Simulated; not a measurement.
What moves the pressure of ScAg?

```yaml
crystal:
  lattice:
    - [3.41200, 0.00000, 0.00000]
    - [0.00000, 3.41200, 0.00000]
    - [0.00000, 0.00000, 3.41200]
  atoms:
    - { symbol: Sc, position: [0.50000, 0.50000, 0.50000] }
    - { symbol: Ag, position: [0.00000, 0.00000, 0.00000] }
```

Atom numbers follow the list: Sc1, Ag2.

The cell is COD entry 1509537, as deposited and not checked against the literature; nothing was relaxed.

Method: DFT, PBE, all-electron LAPW, scalar-relativistic.

The runs use a Γ-centred 12×12×12 k mesh, Fermi–Dirac smearing of 0.03 eV, basis error target 1 meV/atom, no spin polarisation.

In this reference run the pressure is 1.9 GPa (positive in compression). Each change below is made alone, on the same k mesh, with fractional coordinates held unless an atom is moved; x, y and z are the Cartesian axes.

Problem. One change shifts the pressure by -1.6 GPa. Which?
A. no relativity
B. xy engineering shear strain of +3 %
C. functional pbesol
D. volume scaled by 0.98
E. functional r2scan
F. functional lda

Solution. E. The others give: xy engineering shear strain of +3 %, +0.1 GPa; functional pbesol, -4.2 GPa; volume scaled by 0.98, +1.9 GPa; functional lda, -7.6 GPa; no relativity, +4.0 GPa.

Cost: 7 timed runs behind this (inputs of 2 atoms) took 8.4 to 55 s of wall time each (median 14 s), on one thread (processor not recorded). The program was a development build.
